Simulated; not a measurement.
ThAs:

```
CELL_PARAMETERS angstrom
0.00000 2.98600 2.98600
2.98600 0.00000 2.98600
2.98600 2.98600 0.00000
ATOMIC_POSITIONS crystal
Th 0.00000 0.00000 0.00000
As 0.50000 0.50000 0.50000
```

Base run:

```yaml
Program: an electronic-structure code
Functional: PBEsol
Potentials_or_basis: built-in PAW
Cutoff: "420 eV (not typed: the program's choice for these potentials)"
k_mesh: 8 × 8 × 8
Occupations: fermi-dirac, width 0.05 eV
Spin: no spin polarisation
Hubbard_terms: Th f U = 6 eV
```

Its results: band gap on the k mesh none (metal or under the smearing width); pressure 1.9 GPa.

Question: After a change of settings the same cell gave: band gap on the k mesh none (metal or under the smearing width); pressure -1.4 GPa. Which change was it?
A. functional from PBEsol to revPBE; hubbard terms from Th f U = 6 eV to none; hubbard projectors from ortho-atomic (the default) to none
B. functional from PBEsol to PBE; hubbard terms from Th f U = 6 eV to none; hubbard projectors from ortho-atomic (the default) to none
C. hubbard terms from Th f U = 6 eV to none; hubbard projectors from ortho-atomic (the default) to none
D. functional from PBEsol to r2SCAN; cutoff from 420 eV (not typed: the program's choice for these potentials) to 500 eV (not typed: the program's choice for these potentials); hubbard terms from Th f U = 6 eV to none; hubbard projectors from ortho-atomic (the default) to none

Answer: C.

Caveats: spin-orbit coupling is left out, which moves the levels of the heavy elements; the PAW data sets come from PBE, with cores solved anew for the run's functional, which leaves a small shift of forces and pressure; the magnetic or orbital state may not be the lowest (some runs); U without spin polarisation on a metal has little footing (some runs); the U is typed as a test and isn't derived for this compound (some runs).

Cost: 13 timed runs behind this (inputs of 2 atoms) needed 2.6 to 6.2 s of wall time each (median 4.4 s), on 2 threads of AMD EPYC 7R43 (Zen 3). Of these: PBE band structure, 3.1 s; revPBE band structure, 4.4 s; r2SCAN band structure, 6.2 s. Launch command: `dft run input.yaml --threads 2 --pin off --max-ram 5632MiB --backend cpu --events-out ev --progress --plain --runs-dir out`. Each time covers all that its run computed. The hosts were shared with other jobs. The program was a development build.
